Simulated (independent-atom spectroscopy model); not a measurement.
**Electron backscattering and penetration of ScBi**

Material: ScBi, density 7.716 g/cm³ (from a DFT-relaxed cell). Monte Carlo simulation with 6000 electron tracks, free-atom Dirac elastic cross sections and the Joy-Luo stopping power; no straggling, secondaries or channelling.

Input settings:

```yaml
task: "sem"
elements: ["Sc", "Bi"]
counts: [1, 1]
density: 7.716   # g/cm^3
beam_energy: [10, 20, 25]   # keV
tilt: 0   # deg
```

Beam tilt 0° from the normal.

| beam (keV) | backscatter coefficient | mean exit energy / beam energy | depth holding 99 % of tracks (nm) | median deposition depth (nm) | radius holding 90 % of exits (nm) |
| --- | --- | --- | --- | --- | --- |
| 10 | 0.43 | 0.75 | 440 | 130 | 220 |
| 20 | 0.45 | 0.76 | 1300 | 370 | 650 |
| 25 | 0.46 | 0.77 | 1800 | 530 | 910 |

Run: 1.8 s of CPU time on 1 thread of Intel(R) Xeon(R) Processor @ 2.60GHz (shared host), peak memory 0.87 GiB.
